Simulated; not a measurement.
## CrBr2 under changes of volume

One of the cells (29.557 Å³/atom); the others are scaled copies at fixed shape and fractional positions:

```
Br Cr
1.0
     3.74467   -1.83106    0.00000
     3.74467    1.83106    0.00000
    -0.72685    0.00000    6.46595
Br Cr
2 1
Cartesian
  2.0956 0.0000 4.9579
  4.6669 0.0000 1.5080
  0.0000 0.0000 0.0000
```

The cell is a database's computed one.

```yaml
Program: an electronic-structure code
Functional: PBEsol
Potentials_or_basis: built-in PAW
Cutoff: "420 eV (not typed: the program's choice for these potentials)"
k_mesh: 8 × 8 × 4
Occupations: fermi-dirac, width 0.05 eV
Spin: collinear spin, ferromagnetic start
Starting_moments: "[0.0, 0.0, 3.0] μB"
```

| volume (Å³/atom) | energy over the lowest point (meV/atom) | pressure (GPa) | largest force (eV/Å) |
| --- | --- | --- | --- |
| 27.783 | 0.00 | -0.1 | 0.064 |
| 28.374 | 1.88 | -0.9 | 0.125 |
| 28.966 | 6.74 | -1.7 | 0.264 |
| 29.557 | ? | ? | ? |
| 30.148 | 24.10 | -3.0 | 0.517 |
| 30.739 | 36.03 | -3.5 | 0.628 |
| 31.330 | 49.80 | -4.0 | 0.731 |

Question: What does the run at 29.557 Å³/atom give?

Answer: Energy over the lowest point 14.25 meV/atom; pressure -2.4 GPa; largest force 0.395 eV/Å.

Worked out: A Birch-Murnaghan fit of order 3 (a polynomial in V^(-2/3)) to the other rows has its minimum at 27.74 Å³/atom, just outside them, with B0 = V·E''(V) = 43 GPa and B' = 4.6 at fixed shape and positions, which overstates the stiffness. It gives 14.25 meV/atom at 29.557 Å³/atom, against the run's 14.25, and -dE/dV = -2.4 GPa, against -2.4.

Energies are extrapolated to zero smearing.

Caveats: this functional lacks dispersion, which binds the layers, so the pressure and a relaxed spacing across them are unreliable; the PAW data sets come from PBE, with cores solved anew for the run's functional, which leaves a small shift of forces and pressure.

Cost: 7 timed runs behind this (PBEsol single point; inputs of 3 atoms) took 13 to 17 s of wall time each (median 14 s), on 2 threads of AMD EPYC 7R43 (Zen 3). Launch command: `dft run input.yaml --threads 2 --pin off --max-ram 5632MiB --backend cpu --events-out ev --progress --plain --runs-dir out`. The hosts were shared, and the program was a development build.
